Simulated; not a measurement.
# BN: energy above lowest point and pressure against volume scale

Results calculated with an electronic-structure code, not measured. Free energy against uniform scaling of the volume at fixed shape and fractions; periodic cell, basis, potentials, k mesh and filling as listed.

The cell before it is scaled or strained (space group R3m, No. 160):
```
CELL_PARAMETERS angstrom
1.25110 0.72230 3.37290
-1.25110 0.72230 3.37290
0.00000 -1.44470 3.37290
ATOMIC_POSITIONS crystal
B 0.99967 0.99967 0.99967
N 0.33276 0.33276 0.33276
```

Settings of every row: functional r2SCAN; dispersion D4; potentials PAW; wave cutoff 600 eV; density cutoff 2400 eV; k mesh 10x10x10; k shift 0x0x0; occupations fixed; smearing width 0 eV; spin none.

Limits: a layered crystal: even scaling strains the bonds within the layers, so this curve is stiffer than the crystal under pressure; the cell comes from a prototype or a list of computed structures and needn't be the stable phase.

```csv
row,volume scale,V (Å³/atom),energy above lowest point (meV/atom),pressure (GPa)
1,0.94,8.596,22.9,15.45
2,0.96,8.779,8.8,9.34
3,0.98,8.961,1.3,3.76
4,1,9.144,0,-1.33
5,1.02,9.327,4.2,-5.98
6,1.04,9.51,?,?
7,1.06,9.693,27.4,-14.11
```

Question: what energy above lowest point and pressure should row 6 give?

Worked fit of energy above lowest point. Take u = (V_r/V)^(2/3) − 1 with V_r = 9.0525 Å³ an atom, which is twice the finite (Eulerian) strain; such expansions in the strain, on which the Birch-Murnaghan equation of state is built, carry the rest volume and the bulk modulus. The shown rows have u = 0.0351, 0.02066, 0.0068, -0.00668, -0.01972, -0.04455. Least squares give energy above lowest point = −0.08 + 95.4 × u + 15974 × u² meV/atom; a straight line predicts inner rows, each left out in turn, worse (root mean square 10 against 0.074 meV/atom). The rows lie off it by 0.0, 0.1, 0.0, 0.0, -0.1, 0.0. Its lowest point lies at u = -0.0030, or V = 9.093 Å³ an atom, and the curvature there gives the bulk modulus at fixed shape and fractions, B = (4/9)(1 + u)² E″(u)/V = 249 GPa. Letting shape and atoms relax would as a rule lower it, by much in layered, chain or molecular crystals. The withheld row has u = -0.03233, so the fit gives −0.08 + 95.4 × (-0.03233) + 15974 × (-0.03233)² = 13.5 meV/atom.

The calculation gave 13.5 meV/atom. The fit meets it to the printed digit.

Worked fit of pressure. Take u = (V_r/V)^(2/3) − 1 with V_r = 9.0525 Å³ an atom, which is twice the finite (Eulerian) strain; such expansions in the strain, on which the Birch-Murnaghan equation of state is built, carry the rest volume and the bulk modulus. The shown rows have u = 0.0351, 0.02066, 0.0068, -0.00668, -0.01972, -0.04455. Least squares give pressure = 1.163 + 378.7 × u + 806.9 × u² GPa; a straight line predicts inner rows, each left out in turn, worse (root mean square 0.51 against 0.015 GPa). The rows lie off it by 0.00, 0.01, -0.02, 0.00, 0.01, 0.00. The pressure vanishes at u = -0.0031, or V = 9.095 Å³ an atom, and there the bulk modulus at fixed shape and fractions is B = −V dP/dV = (2/3)(1 + u) dP/du = 248 GPa. Letting shape and atoms relax would as a rule lower it, by much in layered, chain or molecular crystals. The withheld row has u = -0.03233, so the fit gives 1.163 + 378.7 × (-0.03233) + 806.9 × (-0.03233)² = -10.24 GPa.

The calculation gave -10.23 GPa. The fit lies 0.01 GPa (0.034 % of the column's range) below it, one unit of the last digit.

Run times: 7 timed runs behind this (inputs of 2 atoms) needed 5 to 6.1 s of wall time each (median 5.5 s), on one thread of Intel Xeon at 2.3 GHz. The hosts were shared with other jobs. The program was a development build.
